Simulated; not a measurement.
BeCo:

```
Co Be
1.0
     2.60600    0.00000    0.00000
     0.00000    2.60600    0.00000
     0.00000    0.00000    2.60600
Co Be
1 1
Direct
  0.50000 0.50000 0.50000
  0.00000 0.00000 0.00000
```

Alike in all runs: program unnamed; functional PBE; potentials or basis built-in PAW; cutoff 420 eV (not typed: the program's choice for these potentials); k mesh 9 × 9 × 9; occupations fermi-dirac, width 0.05 eV.

The same cell was started in several ways:

| start | free energy over the lowest (meV/atom) | net moment (μB) | site or absolute moments (μB) | gap |
| --- | --- | --- | --- | --- |
| collinear spin, ferromagnetic start of up to 2 μB; fixed moment 2 | 365.1 | 2.00 | Co +1.82; Be +0.04 | - |
| collinear spin, ferromagnetic start of up to 3 μB; fixed moment 3 | 1183.8 | 3.00 | Co +2.41; Be +0.21 | - |
| collinear spin, ferromagnetic start of up to 1 μB; fixed moment 1 | 60.7 | 1.00 | Co +1.00; Be -0.02 | - |
| collinear spin, ferromagnetic start of up to 0.5 μB; fixed moment 0.5 | 0.0 | 0.50 | Co +0.51; Be -0.02 | - |
| collinear spin, ferromagnetic start of up to 2.5 μB; fixed moment 2.5 | 661.3 | 2.50 | Co +2.14; Be +0.11 | - |
| collinear spin, ferromagnetic start of up to 4 μB; fixed moment 4 | 2816.7 | 4.00 | Co +2.90; Be +0.43 | - |
| collinear spin, ferromagnetic start of up to 1.5 μB; fixed moment 1.5 | 173.3 | 1.50 | Co +1.45; Be -0.01 | - |
| collinear spin, program default start; fixed moment 0 | 3.3 | 0.00 | - | - |

All polarised runs hold their moment fixed, so the table maps the energy against it. A still lower state may exist.

Caveats: the total moment is fixed, so each spin has its own Fermi level.

Timing: 8 timed runs behind this (PBE single point; inputs of 2 atoms) needed 0.72 to 0.95 s of wall time each (median 0.84 s), on 2 threads of Intel Xeon 6975P-C (Granite Rapids). Launch command: `dft run input.yaml --threads 2 --pin off --max-ram 5632MiB --backend cpu --events-out ev --progress --plain --runs-dir out`. The hosts were shared, and the program was a development build.
